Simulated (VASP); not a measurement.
# X-ray absorption at a core edge: assorted systems

PBE, X-ray absorption, supercell core hole, VASP 6.6.1. Electrons taken from the shell: 1; Excited electron: added to the valence; Approximation: final. Cutoff, mesh and other numerical settings are chosen for each system.

| System | Space group | Element with the hole | Shell | CH_AMPLIFICATION | Onset on the program's own scale (eV) | Main peak above the onset (eV) |
|---|---|---|---|---|---|---|
| AlN | F-43m | Al | 1s | 540 | 1520.3 | 5.3 |
| ZnO | P6_3mc | O | 1s | 320 | 521.4 | 3.8 |
| SnO | P4/nmm | O | 1s | 320 | 521.2 | 1.1 |
| BaZrO₃ | Pm-3m | O | 1s | 400 | 523.8 | 1.1 |
| PbO₂ | P4_2/mnm | O | 1s | 480 | 518.0 | 7.7 |
| CdF₂ | Fm-3m | F | 1s | 240 | 669.7 | 7.3 |
| Al | Fm-3m | Al | 2p | 640 | ? | ? |

What does the same calculation give for Al?

## Answer

Onset on the program's own scale (eV): 76.7; Main peak above the onset (eV): 15.4.

## Input for SnO (P4/nmm)

INCAR:
```
SYSTEM = SnO
GGA = PE
PREC = Normal
ENCUT = 450
EDIFF = 1E-5
LREAL = Auto
LASPH = .TRUE.
ALGO = Normal
NELM = 120
LWAVE = .FALSE.
LCHARG = .FALSE.
ISMEAR = 0
SIGMA = 0.1
ICORELEVEL = 2
CLNT = 1
CLN = 1
CLL = 0
CLZ = 1
CH_LSPEC = .TRUE.
CH_SIGMA = 0.3
CH_NEDOS = 2000
CH_AMPLIFICATION = 320.0
NBANDS = 424
```

KPOINTS:
```
k-points
0
Gamma
  2 2 2
```

POSCAR:
```
SnO
1.0
    7.6273904400      0.0000000000      0.0000000000
    0.0000000000      7.6273904400      0.0000000000
    0.0000000000      0.0000000000      9.7738266000
O O Sn
1 15 16
Direct
    0.0000000000      0.0000000000      0.0000000000
    0.0000000000      0.0000000000      0.5000000000
    0.0000000000      0.5000000000      0.0000000000
    0.0000000000      0.5000000000      0.5000000000
    0.5000000000      0.0000000000      0.0000000000
    0.5000000000      0.0000000000      0.5000000000
    0.5000000000      0.5000000000      0.0000000000
    0.5000000000      0.5000000000      0.5000000000
    0.2500000000      0.2500000000      0.0000000000
    0.2500000000      0.2500000000      0.5000000000
    0.2500000000      0.7500000000      0.0000000000
    0.2500000000      0.7500000000      0.5000000000
    0.7500000000      0.2500000000      0.0000000000
    0.7500000000      0.2500000000      0.5000000000
    0.7500000000      0.7500000000      0.0000000000
    0.7500000000      0.7500000000      0.5000000000
    0.2500000000      0.0000000000      0.3823130700
    0.2500000000      0.0000000000      0.8823130700
    0.2500000000      0.5000000000      0.3823130700
    0.2500000000      0.5000000000      0.8823130700
    0.7500000000      0.0000000000      0.3823130700
    0.7500000000      0.0000000000      0.8823130700
    0.7500000000      0.5000000000      0.3823130700
    0.7500000000      0.5000000000      0.8823130700
    0.0000000000      0.2500000000      0.1176869300
    0.0000000000      0.2500000000      0.6176869300
    0.0000000000      0.7500000000      0.1176869300
    0.0000000000      0.7500000000      0.6176869300
    0.5000000000      0.2500000000      0.1176869300
    0.5000000000      0.2500000000      0.6176869300
    0.5000000000      0.7500000000      0.1176869300
    0.5000000000      0.7500000000      0.6176869300
```

Commands:
```
cat potpaw_PBE.64/O_GW/POTCAR potpaw_PBE.64/O_GW/POTCAR potpaw_PBE.64/Sn_d_GW/POTCAR > POTCAR
mpirun -np 4 vasp_std > vasp.out
```

Time and hardware: 7 timed runs behind this (inputs of 24 to 64 atoms) took 2.5 to 15 min of wall time each (median 8.1 min), on 4 MPI ranks of various AMD EPYC and Intel Xeon processors. The hosts were shared, so the times are rough.
